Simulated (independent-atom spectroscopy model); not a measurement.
CaH₄Se₂O₇: neutron scattering length density

Material: CaH₄Se₂O₇, density 3.054 g/cm³ (from a DFT-relaxed cell). Calculated from tabulated bound coherent scattering lengths (real part) and cross sections, with absorption scaled as 1/v; nuclear scattering only.

Wavelength 2.5 Å, hydrogen as deuterium at the same cell volume (the density given is that of the natural compound).

| Quantity | Value |
| --- | --- |
| Scattering length density | 5.15 × 10⁻⁶ Å⁻² |
| Critical q | 0.0161 Å⁻¹ |
| Absorption coefficient | 0.194 cm⁻¹ |
| Incoherent coefficient | 0.0521 cm⁻¹ |
| N × coherent cross section (no crystal structure) | 0.414 cm⁻¹ |
| 1/e length, absorption and incoherent | 40.6 mm |
| X-ray scattering length density at Cu Kα (rₑNΣf₁, Henke) | 24.3 × 10⁻⁶ Å⁻² |
